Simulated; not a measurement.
# CdSe: stiffness from a series of strains

```
CELL_PARAMETERS angstrom
0.00000 3.07027 3.07027
3.07027 0.00000 3.07027
3.07027 3.07027 0.00000
ATOMIC_POSITIONS crystal
Cd 0.00000 0.00000 0.00000
Se 0.25000 0.25000 0.25000
```

Atoms are numbered in the order listed.

The cell is the one relaxed in the Materials Project (mp-2691), not relaxed further here; entries there can be hypothetical.

The calculation used an electronic-structure code, DFT, LDA, all-electron LAPW, scalar-relativistic.

Numerical set-up: a Γ-centred 8×8×8 k mesh, Fermi–Dirac smearing of 0.03 eV, basis error target 1 meV/atom, no spin polarisation.

The strain is applied along the Cartesian axes of the cell as listed (the other components stay zero). Fractional coordinates are held (clamped ions).

σ is the change of stress from the unstrained cell, whose pressure is -3.25 GPa (positive in compression); in σ tension is positive, so slopes are stress–strain coefficients at that pressure.

Only quantities that a quadratic follows smoothly over the whole series are listed; rougher ones are left out.

```
    εzz  σzz (GPa)  σxx (GPa)
-0.0300      -1.76      -1.17
-0.0200      -1.16      -0.75
 0.0000       0.00       0.00
 0.0100       0.56       0.33
 0.0200       1.11       0.64
 0.0300       1.64       0.93
```

**Question.** Fit the series and read off the stiffness at zero strain.

**Answer.** Least-squares fits y = p0 + p1 x + p2 x² to the rows give σzz (GPa): p1 = 56.7, p2 = -67; σxx (GPa): p1 = 34.9, p2 = -130. So C11 = 57 GPa and C12 = 35 GPa, which gives B = (C11 + 2 C12)/3 = 42 GPa.

**Question.** One run, at εzz = -0.0100, is withheld. Predict its row.

**Answer.** The fits give -0.57, -0.37; the run gave -0.57, -0.36.

Timing: 7 timed runs behind this (inputs of 2 atoms) needed 23 to 41 s of wall time each (median 40 s), on one thread of Arm Neoverse V1 or Intel Xeon Platinum 8488C (Sapphire Rapids). Launch command: `dft run input.yaml --threads 1 --pin off --max-ram 3072MiB --backend cpu --events-out ev --progress --plain --runs-dir out`. The hosts were shared, so the times are rough. The program was a development build.
